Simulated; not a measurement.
**Response of LiPt to small distortions**

```xyz
2
Lattice="2.7463 0.0000 0.0000 -1.3731 2.3783 0.0000 0.0000 0.0000 4.1705" Properties=species:S:1:pos:R:3 pbc="T T T"
Li    0.0000    0.0000    2.0852
Pt    1.3731    0.7928    0.0000
```

Atom numbers follow the list: Li1, Pt2.

Structure from Materials Project entry mp-11807 (possibly hypothetical), not relaxed further.

Spin polarisation is left out, and whether a magnetic state lies lower isn't shown here.

Spin–orbit coupling is left out, though it moves levels of the heavy atoms by tenths of an eV or more.

These are results of DFT, PBE, PAW with the program's default frozen-core files, scalar-relativistic, not measurements.

Settings: a Γ-centred 14×14×8 k mesh, Fermi–Dirac smearing of 0.03 eV, cutoff 420 eV, no spin polarisation.

The unchanged cell is at 2.47 GPa, so energy changes include a term −P ΔV where the volume moves.

In a metal, stresses and small energies carry noise from the k mesh.

x, y and z are the Cartesian axes of the cell as listed; fractional coordinates follow a strain, and an engineering shear is twice the off-diagonal strain component.

With x and y strained by +3 %, z held: energy change +17.3 meV/atom; stress change (xx, yy, zz, yz, xz, xy) -10.36, -10.36, -2.43, 0.00, 0.00, 0.00 GPa, compression positive.

Task: With this change (xy engineering shear strain of +1 %), what becomes of the energy and stress and forces?

Result: Energy change +0.4 meV/atom; stress change (xx, yy, zz, yz, xz, xy) 0.01, 0.05, 0.01, 0.00, 0.00, -1.02 GPa, compression positive; change of the force on Li1 (0.018, 0.000, 0.000) eV/Å.

Task: With this change (atom 2 (Pt) moved by (0.0000, 0.0000, 0.0500) Å), what becomes of the energy and stress and forces?

Result: Energy change +3.0 meV/atom; stress change (xx, yy, zz, yz, xz, xy) 0.08, 0.08, 0.18, 0.00, 0.00, 0.00 GPa, compression positive; change of the force on Pt2 (0.000, 0.000, -0.240) eV/Å.

Task: What force constant does this one finite step give for Pt2 along its displacement (all its periodic images move with it)?

Result: k = −ΔF·u/|u|² = 4.80 eV/Å², so the force pulls the atom back.

Timing: 4 timed runs behind this (inputs of 2 atoms) took 5.5 to 19 s of wall time each, on one thread of Arm Neoverse V2 or Intel Xeon 6975P-C (Granite Rapids). Launch command: `dft run input.yaml --threads 1 --pin off --max-ram 2048MiB --backend cpu --events-out ev --progress --plain --runs-dir out`. The hosts were shared with other jobs. The program was a development build.
